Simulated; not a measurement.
Geometry optimisation: input, command and trajectory.

```yaml
crystal:
  lattice:
    - [-7.7433446302, 6.7059331599, -6.9711010488]
    - [7.7433446301, 6.7059331601, 6.9711010488]
    - [7.7433446302, -6.7059331599, -6.9711010488]
  atoms:
    - { symbol: Ge, position: [0.5, 0.0, 0.5] }
    - { symbol: Sn, position: [0.0, 0.0, 0.0] }
    - { symbol: Sn, position: [0.75, 0.125, 0.375] }
    - { symbol: Sn, position: [0.25, 0.125, 0.875] }
    - { symbol: Sn, position: [0.5, 0.25, 0.75] }
    - { symbol: Sn, position: [0.0, 0.25, 0.25] }
    - { symbol: Sn, position: [0.75, 0.375, 0.625] }
    - { symbol: Sn, position: [0.25, 0.375, 0.125] }
    - { symbol: Sn, position: [0.5, 0.5, 0.0] }
    - { symbol: Sn, position: [0.0, 0.5, 0.5] }
    - { symbol: Sn, position: [0.75, 0.625, 0.875] }
    - { symbol: Sn, position: [0.25, 0.625, 0.375] }
    - { symbol: Sn, position: [0.5, 0.75, 0.25] }
    - { symbol: Sn, position: [0.75, 0.875, 0.125] }
    - { symbol: Sn, position: [0.0, 0.75, 0.75] }
    - { symbol: Sn, position: [0.25, 0.875, 0.625] }
    - { symbol: Se, position: [0.1977026068, 0.2083333333, 0.2393692734] }
    - { symbol: Se, position: [0.6977026068, 0.2083333333, 0.7393692734] }
    - { symbol: Se, position: [0.4477026068, 0.3333333333, 0.1143692734] }
    - { symbol: Se, position: [0.9477026068, 0.3333333333, 0.6143692734] }
    - { symbol: Se, position: [0.1977026068, 0.4583333333, 0.4893692734] }
    - { symbol: Se, position: [0.6977026068, 0.4583333333, 0.9893692734] }
    - { symbol: Se, position: [0.4477026068, 0.5833333333, 0.3643692734] }
    - { symbol: Se, position: [0.9477026068, 0.5833333333, 0.8643692734] }
    - { symbol: Se, position: [0.1977026068, 0.7083333333, 0.7393692734] }
    - { symbol: Se, position: [0.6977026068, 0.7083333333, 0.2393692734] }
    - { symbol: Se, position: [0.4477026068, 0.8333333333, 0.6143692734] }
    - { symbol: Se, position: [0.9477026068, 0.8333333333, 0.1143692734] }
    - { symbol: Se, position: [0.1977026068, 0.9583333333, 0.9893692734] }
    - { symbol: Se, position: [0.4477026068, 0.0833333333, 0.8643692734] }
    - { symbol: Se, position: [0.6977026068, 0.9583333333, 0.4893692734] }
    - { symbol: Se, position: [0.9477026068, 0.0833333333, 0.3643692734] }
    - { symbol: Se, position: [0.5522973932, 0.1666666667, 0.3856307265] }
    - { symbol: Se, position: [0.0522973932, 0.1666666667, 0.8856307266] }
    - { symbol: Se, position: [0.8022973932, 0.2916666667, 0.2606307265] }
    - { symbol: Se, position: [0.3022973932, 0.2916666667, 0.7606307266] }
    - { symbol: Se, position: [0.5522973932, 0.4166666667, 0.6356307266] }
    - { symbol: Se, position: [0.0522973932, 0.4166666667, 0.1356307266] }
    - { symbol: Se, position: [0.8022973932, 0.5416666667, 0.5106307266] }
    - { symbol: Se, position: [0.3022973932, 0.5416666667, 0.0106307265] }
    - { symbol: Se, position: [0.5522973932, 0.6666666667, 0.8856307266] }
    - { symbol: Se, position: [0.0522973932, 0.6666666667, 0.3856307265] }
    - { symbol: Se, position: [0.8022973932, 0.7916666667, 0.7606307266] }
    - { symbol: Se, position: [0.3022973932, 0.7916666667, 0.2606307266] }
    - { symbol: Se, position: [0.5522973932, 0.9166666667, 0.1356307266] }
    - { symbol: Se, position: [0.8022973932, 0.0416666667, 0.0106307266] }
    - { symbol: Se, position: [0.0522973932, 0.9166666667, 0.6356307266] }
    - { symbol: Se, position: [0.3022973932, 0.0416666667, 0.5106307266] }
  host:
    lattice:
      - [3.8716723151, 0.0, 0.0]
      - [-1.9358361576, 3.35296658, 0.0]
      - [0.0, 0.0, 6.9711010488]
    atoms:
      - { symbol: Sn, position: [0.0, 0.0, 0.0] }
      - { symbol: Se, position: [0.6666666667, 0.3333333333, 0.7712614531] }
      - { symbol: Se, position: [0.3333333333, 0.6666666667, 0.2287385469] }
basis:
  ecutwfc: 420
  xc_grid: 2
kpoints:
  mp_grid: { grid: [2, 2, 2], shift: [0.5, 0.5, 0.5] }
hamiltonian:
  xc: pbe
scf:
  occupations: { method: gaussian, width: 0.01 }
output:
  forces: true
  stress: false
  eigenvalues: true
  charged_corrections:
    defect_position: [0.5, 0.0, 0.5]
    epsilon: [[20.9559, 0.0, 0.0], [0.0, 20.9559, 0.0], [0.0, 0.0, 5.144]]
  write_density: true
  write_potential: true
  elf: true
  volumetric_format: npy
relax:
  adjacent_minimum: "off"
  f_tol: 0.025
  max_steps: 45
```

```bash
dft run input.yaml --threads 4 --pin off --max-ram 10240MiB --backend cpu --events-out ev --progress --plain --runs-dir out
```

These are results of DFT PBE, scalar-relativistic, plane waves, PAW, not measurements.

The cell holds a point defect: Ge on a Sn site (a), neutral.

Of 4 frames 4 are shown, positions in Å and forces in eV/Å; the SCF threshold varies from step to step.

```xyz
48
Lattice="-7.7433 6.7059 -6.9711 7.7433 6.7059 6.9711 7.7433 -6.7059 -6.9711" Properties=species:S:1:pos:R:3:forces:R:3 pbc="T T T" step=1 free_energy_over_end_meV_per_atom=5.02
Ge    0.0000    0.0000   -6.9711    0.0000    0.0000    0.0000
Sn    0.0000    0.0000    0.0000    0.0000    0.0000    0.0000
Sn   -1.9358    3.3530   -6.9711    0.0485   -0.0815    0.0014
Sn    5.8075   -3.3530   -6.9711   -0.0072    0.0032   -0.0045
Sn    3.8717    0.0000   -6.9711   -0.0927    0.0000    0.0000
Sn    3.8717    0.0000    0.0000   -0.0031    0.0000    0.0000
Sn    1.9358    3.3530   -6.9711   -0.0485   -0.0815    0.0014
Sn    1.9358    3.3530    0.0000    0.0072    0.0032   -0.0045
Sn    0.0000    6.7059    0.0000    0.0000    0.0000    0.0000
Sn    7.7433    0.0000    0.0000    0.0000    0.0000    0.0000
Sn    5.8075    3.3530   -6.9711   -0.0072   -0.0032    0.0045
Sn    5.8075    3.3530    0.0000    0.0485    0.0815   -0.0014
Sn    3.8717    6.7059    0.0000    0.0927    0.0000    0.0000
Sn    1.9358   10.0589    0.0000    0.0072   -0.0032    0.0045
Sn   11.6150    0.0000    0.0000    0.0031    0.0000    0.0000
Sn    9.6792    3.3530    0.0000   -0.0485    0.0815   -0.0014
Se    1.9358    1.1177   -1.5946    0.0012   -0.0009    0.0002
Se    1.9358    1.1177   -8.5657   -0.4158   -0.2388    0.3604
Se    0.0000    4.4706   -1.5946    0.0000    0.0047   -0.0019
Se    0.0000    4.4706   -8.5657    0.0000    0.0179   -0.0090
Se    5.8075    1.1177   -1.5946    0.0037   -0.0002   -0.0069
Se    5.8075    1.1177   -8.5657   -0.0026    0.0087   -0.0085
Se    3.8717    4.4706   -1.5946   -0.0144   -0.0081   -0.0085
Se    3.8717    4.4706   -8.5657    0.0072   -0.0059   -0.0136
Se    9.6792    1.1177   -1.5946   -0.0037   -0.0002   -0.0069
Se    1.9358    7.8236   -1.5946    0.0026    0.0087   -0.0085
Se    7.7433    4.4706   -1.5946    0.0000    0.4786    0.3592
Se    0.0000   11.1766   -1.5946    0.0000   -0.0008    0.0017
Se   13.5509    1.1177   -1.5946   -0.0012   -0.0009    0.0002
Se    3.8717   -2.2353   -8.5657    0.0144   -0.0081   -0.0085
Se    5.8075    7.8236   -1.5946    0.4158   -0.2388    0.3604
Se   -3.8717    4.4706   -8.5657   -0.0072   -0.0059   -0.0136
Se    0.0000    2.2353   -5.3765    0.0000   -0.4786   -0.3592
Se    7.7433   -4.4706   -5.3765    0.0000    0.0008   -0.0017
Se   -1.9358    5.5883   -5.3765    0.0037    0.0002    0.0069
Se    5.8075   -1.1177   -5.3765   -0.0026   -0.0087    0.0085
Se    3.8717    2.2353   -5.3765    0.0144    0.0081    0.0085
Se    3.8717    2.2353    1.5946   -0.0072    0.0059    0.0136
Se    1.9358    5.5883   -5.3765   -0.0037    0.0002    0.0069
Se    1.9358    5.5883    1.5946    0.0026   -0.0087    0.0085
Se    7.7433    2.2353   -5.3765    0.0000   -0.0047    0.0019
Se    7.7433    2.2353    1.5946    0.0000   -0.0179    0.0090
Se    5.8075    5.5883   -5.3765   -0.0012    0.0009   -0.0002
Se    5.8075    5.5883    1.5946    0.4158    0.2388   -0.3604
Se    3.8717    8.9412    1.5946   -0.0144    0.0081    0.0085
Se   -5.8075    5.5883   -5.3765    0.0012    0.0009   -0.0002
Se   11.6150    2.2353    1.5946    0.0072    0.0059    0.0136
Se    1.9358   -1.1177   -5.3765   -0.4158    0.2388   -0.3604
48
Lattice="-7.7433 6.7059 -6.9711 7.7433 6.7059 6.9711 7.7433 -6.7059 -6.9711" Properties=species:S:1:pos:R:3:forces:R:3 pbc="T T T" step=2 free_energy_over_end_meV_per_atom=2.45
Ge    0.0000    0.0000   -6.9711    0.0000    0.0000    0.0000
Sn    0.0000    0.0000    0.0000    0.0000    0.0000    0.0000
Sn   -1.9063    3.3038   -6.9700   -0.0789    0.1538   -0.0065
Sn    5.7988   -3.3476   -6.9790    0.0033   -0.0108    0.0301
Sn    3.8137    0.0000   -6.9711    0.1644    0.0000    0.0000
Sn    3.8817    0.0000    0.0000    0.0258    0.0000    0.0000
Sn    1.9063    3.3038   -6.9700    0.0789    0.1538   -0.0065
Sn    1.9445    3.3583   -0.0079   -0.0033   -0.0108    0.0301
Sn    0.0000    6.7059    0.0000    0.0000    0.0000    0.0000
Sn    7.7433    0.0000    0.0000    0.0000    0.0000    0.0000
Sn    5.7988    3.3476   -6.9632    0.0033    0.0108   -0.0301
Sn    5.8371    3.4021   -0.0011   -0.0789   -0.1538    0.0065
Sn    3.9296    6.7059    0.0000   -0.1644    0.0000    0.0000
Sn    1.9445   10.0535    0.0079   -0.0033    0.0108   -0.0301
Sn   11.6050    0.0000    0.0000   -0.0258    0.0000    0.0000
Sn    9.6496    3.4021   -0.0011    0.0789   -0.1538    0.0065
Se    1.9409    1.1157   -1.5924    0.0080   -0.0264   -0.0196
Se    1.7820    1.0302   -8.4868    0.2927    0.1713   -0.4089
Se    0.0000    4.4732   -1.5968    0.0000    0.0055   -0.0086
Se    0.0000    4.4691   -8.5684    0.0000   -0.0542    0.0414
Se    5.8149    1.1447   -1.5843    0.0487   -0.0023   -0.0389
Se    5.7825    1.1089   -8.5518   -0.0131    0.0558   -0.0493
Se    3.8805    4.4756   -1.6027    0.0460    0.0290    0.0482
Se    3.8510    4.4533   -8.5529    0.0066   -0.0363   -0.0434
Se    9.6718    1.1447   -1.5843   -0.0487   -0.0023   -0.0389
Se    1.9609    7.8148   -1.5807    0.0131    0.0558   -0.0493
Se    7.7433    4.6479   -1.5174    0.0000   -0.3324   -0.4051
Se    0.0000   11.1684   -1.5829    0.0000   -0.0016   -0.0177
Se   13.5458    1.1157   -1.5924   -0.0080   -0.0264   -0.0196
Se    3.8629   -2.2303   -8.5738   -0.0460    0.0290    0.0482
Se    5.9613    7.7361   -1.5157   -0.2927    0.1713   -0.4089
Se   -3.8510    4.4533   -8.5529   -0.0066   -0.0363   -0.0434
Se    0.0000    2.0580   -5.4537    0.0000    0.3324    0.4051
Se    7.7433   -4.4625   -5.3882    0.0000    0.0016    0.0177
Se   -1.9284    5.5613   -5.3868    0.0487    0.0023    0.0389
Se    5.7825   -1.1089   -5.3904   -0.0131   -0.0558    0.0493
Se    3.8629    2.2303   -5.3684   -0.0460   -0.0290   -0.0482
Se    3.8923    2.2526    1.5818   -0.0066    0.0363    0.0434
Se    1.9284    5.5613   -5.3868   -0.0487    0.0023    0.0389
Se    1.9609    5.5970    1.5807    0.0131   -0.0558    0.0493
Se    7.7433    2.2327   -5.3743    0.0000   -0.0055    0.0086
Se    7.7433    2.2369    1.5973    0.0000    0.0542   -0.0414
Se    5.8024    5.5902   -5.3787   -0.0080    0.0264    0.0196
Se    5.9613    5.6758    1.5157   -0.2927   -0.1713    0.4089
Se    3.8805    8.9363    1.6027    0.0460   -0.0290   -0.0482
Se   -5.8024    5.5902   -5.3787    0.0080    0.0264    0.0196
Se   11.5943    2.2526    1.5818    0.0066    0.0363    0.0434
Se    1.7820   -1.0302   -5.4554    0.2927   -0.1713    0.4089
48
Lattice="-7.7433 6.7059 -6.9711 7.7433 6.7059 6.9711 7.7433 -6.7059 -6.9711" Properties=species:S:1:pos:R:3:forces:R:3 pbc="T T T" step=3 free_energy_over_end_meV_per_atom=0.30
Ge    0.0000    0.0000   -6.9711    0.0000    0.0000    0.0000
Sn    0.0000    0.0000    0.0000    0.0000    0.0000    0.0000
Sn   -1.9149    3.3313   -6.9728    0.0127   -0.0957   -0.0080
Sn    5.7992   -3.3657   -6.9651    0.0052    0.0144   -0.0026
Sn    3.8476    0.0000   -6.9711   -0.0621    0.0000    0.0000
Sn    3.9076    0.0000    0.0000   -0.0539    0.0000    0.0000
Sn    1.9149    3.3313   -6.9728   -0.0127   -0.0957   -0.0080
Sn    1.9441    3.3402    0.0060   -0.0052    0.0144   -0.0026
Sn    0.0000    6.7059    0.0000    0.0000    0.0000    0.0000
Sn    7.7433    0.0000    0.0000    0.0000    0.0000    0.0000
Sn    5.7992    3.3657   -6.9771    0.0052   -0.0144    0.0026
Sn    5.8285    3.3747    0.0017    0.0127    0.0957    0.0080
Sn    3.8957    6.7059    0.0000    0.0621    0.0000    0.0000
Sn    1.9441   10.0716   -0.0060   -0.0052   -0.0144    0.0026
Sn   11.5791    0.0000    0.0000    0.0539    0.0000    0.0000
Sn    9.6582    3.3747    0.0017   -0.0127    0.0957    0.0080
Se    1.9539    1.1004   -1.5895   -0.0196    0.0552    0.0025
Se    1.8258    1.0541   -8.5272    0.0517    0.0328    0.0522
Se    0.0000    4.4621   -1.5832    0.0000    0.0065   -0.0195
Se    0.0000    4.4687   -8.5682    0.0000    0.0060    0.0196
Se    5.8339    1.1359   -1.6067   -0.0500   -0.0062    0.0715
Se    5.7948    1.1303   -8.5679   -0.0132   -0.0601    0.0366
Se    3.8801    4.4700   -1.5846   -0.0148   -0.0059   -0.0112
Se    3.8521    4.4607   -8.5751   -0.0308    0.0177    0.0556
Se    9.6528    1.1359   -1.6067    0.0500   -0.0062    0.0715
Se    1.9485    7.8363   -1.5968    0.0132   -0.0601    0.0366
Se    7.7433    4.6001   -1.5595    0.0000   -0.0825    0.0697
Se    0.0000   11.1802   -1.6010    0.0000    0.0103    0.0378
Se   13.5328    1.1004   -1.5895    0.0196    0.0552    0.0025
Se    3.8632   -2.2360   -8.5557    0.0148   -0.0059   -0.0112
Se    5.9175    7.7601   -1.5561   -0.0517    0.0328    0.0522
Se   -3.8521    4.4607   -8.5751    0.0308    0.0177    0.0556
Se    0.0000    2.1059   -5.4116    0.0000    0.0825   -0.0697
Se    7.7433   -4.4743   -5.3701    0.0000   -0.0103   -0.0378
Se   -1.9095    5.5700   -5.3644   -0.0500    0.0062   -0.0715
Se    5.7948   -1.1303   -5.3743   -0.0132    0.0601   -0.0366
Se    3.8632    2.2360   -5.3865    0.0148    0.0059    0.0112
Se    3.8913    2.2452    1.6040    0.0308   -0.0177   -0.0556
Se    1.9095    5.5700   -5.3644    0.0500    0.0062   -0.0715
Se    1.9485    5.5756    1.5968    0.0132    0.0601   -0.0366
Se    7.7433    2.2438   -5.3879    0.0000   -0.0065    0.0195
Se    7.7433    2.2372    1.5971    0.0000   -0.0060   -0.0196
Se    5.7894    5.6056   -5.3816    0.0196   -0.0552   -0.0025
Se    5.9175    5.6518    1.5561   -0.0517   -0.0328   -0.0522
Se    3.8801    8.9419    1.5846   -0.0148    0.0059    0.0112
Se   -5.7894    5.6056   -5.3816   -0.0196   -0.0552   -0.0025
Se   11.5954    2.2452    1.6040   -0.0308   -0.0177   -0.0556
Se    1.8258   -1.0541   -5.4150    0.0517   -0.0328   -0.0522
48
Lattice="-7.7433 6.7059 -6.9711 7.7433 6.7059 6.9711 7.7433 -6.7059 -6.9711" Properties=species:S:1:pos:R:3:forces:R:3 pbc="T T T" step=4 free_energy_over_end_meV_per_atom=0.00
Ge    0.0000    0.0000   -6.9711    0.0000    0.0000    0.0000
Sn    0.0000    0.0000    0.0000    0.0000    0.0000    0.0000
Sn   -1.9180    3.3261   -6.9763   -0.0080    0.0102    0.0013
Sn    5.8020   -3.3543   -6.9594   -0.0025    0.0040   -0.0029
Sn    3.8409    0.0000   -6.9711    0.0121    0.0000    0.0000
Sn    3.8856    0.0000    0.0000   -0.0004    0.0000    0.0000
Sn    1.9180    3.3261   -6.9763    0.0080    0.0102    0.0013
Sn    1.9413    3.3516    0.0117    0.0025    0.0040   -0.0029
Sn    0.0000    6.7059    0.0000    0.0000    0.0000    0.0000
Sn    7.7433    0.0000    0.0000    0.0000    0.0000    0.0000
Sn    5.8020    3.3543   -6.9828   -0.0025   -0.0040    0.0029
Sn    5.8253    3.3798    0.0052   -0.0080   -0.0102   -0.0013
Sn    3.9024    6.7059    0.0000   -0.0121    0.0000    0.0000
Sn    1.9413   10.0603   -0.0117    0.0025   -0.0040    0.0029
Sn   11.6011    0.0000    0.0000    0.0004    0.0000    0.0000
Sn    9.6614    3.3798    0.0052    0.0080   -0.0102   -0.0013
Se    1.9426    1.1175   -1.5892   -0.0001   -0.0024    0.0046
Se    1.8353    1.0590   -8.5216   -0.0083   -0.0097   -0.0218
Se    0.0000    4.4673   -1.5853    0.0000    0.0006    0.0059
Se    0.0000    4.4706   -8.5669    0.0000   -0.0116   -0.0049
Se    5.8184    1.1353   -1.5922    0.0018    0.0020    0.0038
Se    5.7919    1.1143   -8.5665   -0.0013    0.0032   -0.0025
Se    3.8761    4.4701   -1.5861    0.0057    0.0061   -0.0032
Se    3.8540    4.4626   -8.5697    0.0046   -0.0061   -0.0026
Se    9.6683    1.1353   -1.5922   -0.0018    0.0020    0.0038
Se    1.9515    7.8203   -1.5954    0.0013    0.0032   -0.0025
Se    7.7433    4.5834   -1.5462    0.0000    0.0169   -0.0231
Se    0.0000   11.1790   -1.5996    0.0000   -0.0013   -0.0021
Se   13.5440    1.1175   -1.5892    0.0001   -0.0024    0.0046
Se    3.8672   -2.2358   -8.5572   -0.0057    0.0061   -0.0032
Se    5.9080    7.7650   -1.5505    0.0083   -0.0097   -0.0218
Se   -3.8540    4.4626   -8.5697   -0.0046   -0.0061   -0.0026
Se    0.0000    2.1226   -5.4249    0.0000   -0.0169    0.0231
Se    7.7433   -4.4731   -5.3715    0.0000    0.0013    0.0021
Se   -1.9249    5.5707   -5.3789    0.0018   -0.0020   -0.0038
Se    5.7919   -1.1143   -5.3757   -0.0013   -0.0032    0.0025
Se    3.8672    2.2358   -5.3850   -0.0057   -0.0061    0.0032
Se    3.8893    2.2434    1.5986   -0.0046    0.0061    0.0026
Se    1.9249    5.5707   -5.3789   -0.0018   -0.0020   -0.0038
Se    1.9515    5.5916    1.5954    0.0013   -0.0032    0.0025
Se    7.7433    2.2387   -5.3858    0.0000   -0.0006   -0.0059
Se    7.7433    2.2354    1.5958    0.0000    0.0116    0.0049
Se    5.8007    5.5884   -5.3819    0.0001    0.0024   -0.0046
Se    5.9080    5.6469    1.5505    0.0083    0.0097    0.0218
Se    3.8761    8.9418    1.5861    0.0057   -0.0061    0.0032
Se   -5.8007    5.5884   -5.3819   -0.0001    0.0024   -0.0046
Se   11.5973    2.2434    1.5986    0.0046    0.0061    0.0026
Se    1.8353   -1.0590   -5.4206   -0.0083    0.0097    0.0218
```

The run took 3.4 min on 4 threads of Intel(R) Xeon(R) Platinum 8559C (Emerald Rapids), on a shared host, peak memory 6.8 GiB.